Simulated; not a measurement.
# TiAu: convergence with xc grid

Crystal: TiAu.

```
Au Ti
1.0
     3.25400    0.00000    0.00000
     0.00000    3.25400    0.00000
     0.00000    0.00000    3.25400
Au Ti
1 1
Direct
  0.00425 0.98622 0.00739
  0.50773 0.50290 0.50176
```

The cell isn't the ideal one: atoms moved at random, drawn with an rms of 0.05 Å.

```yaml
Program: an electronic-structure code
Task: convergence study
Functional: PBE
Potentials_or_basis: all-electron LAPW, scalar-relativistic
Cutoff: 254 eV (chosen from the basis error)
Basis_error_allowed: 0.001 eV/atom
k_mesh: 5 × 5 × 5
Occupations: fermi-dirac, width 0.05 eV
Spin: no spin polarisation
```

These are the settings of the first run; the series varies xc grid, with any setting tied to it.

Hardware: 1 thread of Intel(R) Xeon(R) Processor @ 2.50GHz (Skylake/Cascade Lake) (shared host).

| xc grid | energy less the tightest run, at zero smearing (meV/atom) | SCF cycles | CPU time (s) | peak memory (GiB) |
| --- | --- | --- | --- | --- |
| 1 | 0.00 | 11 | 54 | 0.39 |
| 2 | 0.00 | 11 | 67 | 0.4 |
| 3 | 0.00 | 11 | 72 | 0.39 |
| 4 | 0.00 | 11 | 68 | 0.39 |

Against the tightest run, the energy stays within 1 meV/atom from 1 on. The tightest run that finished is the yardstick and may itself not be fully converged.

Caveat, for the tightest run too: the k mesh is coarse (spacing up to 0.39 Å⁻¹), so the values aren't converged; the k mesh is thin for a metal, which can move the energy by tens of meV per atom. Spin-orbit coupling is left out, which matters for the levels of Au.
